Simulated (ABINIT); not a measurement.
Crystal: YbS.

```
Yb S
1.0
     0.00000    2.83850    2.83850
     2.83850    0.00000    2.83850
     2.83850    2.83850    0.00000
Yb S
1 1
Direct
  0.50000 0.50000 0.50000
  0.00000 0.00000 0.00000
```

```yaml
Program: ABINIT 10.8.3 (patched build)
Task: relaxation of cell and atoms
Functional: LDA
Potentials_or_basis: JTH PAW LDA v2.0
Cutoff: 544 eV
k_mesh: 6 × 6 × 6
Occupations: fermi-dirac, width 0.05 eV
Spin: collinear spin, ferromagnetic start
Starting_moments: "[1.0, 0.0] μB"
```

At the start: pressure -8.1 GPa; volume 22.87 Å³/atom.

Q: How do energy, volume and symmetry change on relaxing?

A: Over 6 steps the energy falls by 80.0 meV/atom and the volume is 20.07 Å³/atom (-12.2 %); space group Fm-3m (No. 225, to 0.05 Å); moment 0.00 μB per cell.

The path:
| step | energy change (eV) | largest force (eV/Å) | pressure (GPa) | volume (Å³) |
| --- | --- | --- | --- | --- |
| 1 | 0.0000 | 0.0000 | -8.12 | 45.74 |
| 2 | -0.0530 | 0.0000 | -6.94 | 44.61 |
| 3 | -0.1544 | 0.0000 | 2.03 | 39.23 |
| 4 | -0.1599 | 0.0000 | -0.31 | 40.29 |
| 5 | -0.1601 | 0.0000 | -0.01 | 40.15 |
| 6 | -0.1601 | 0.0000 | 0.00 | 40.14 |

Final structure:
```xyz
2
Lattice="0.0000 2.7177 2.7177 2.7177 0.0000 2.7177 2.7177 2.7177 0.0000" Properties=species:S:1:pos:R:3 pbc="T T T"
Yb    2.7177    2.7177    2.7177
S     0.0000    0.0000    0.0000
```

Caveat: small starting moments can end in a higher magnetic state in this program; the volume moved by -12 % from the deposited cell, more than functionals usually miss; without U or exact exchange the f levels are misplaced, which can shift volumes.

A run of the LDA cell relaxation behind this (2 atoms in its input) took 8.5 min (wall time) on one thread of Arm Neoverse V2. The command was `abinit run.abi > log 2>&1`. The host was shared with other jobs.
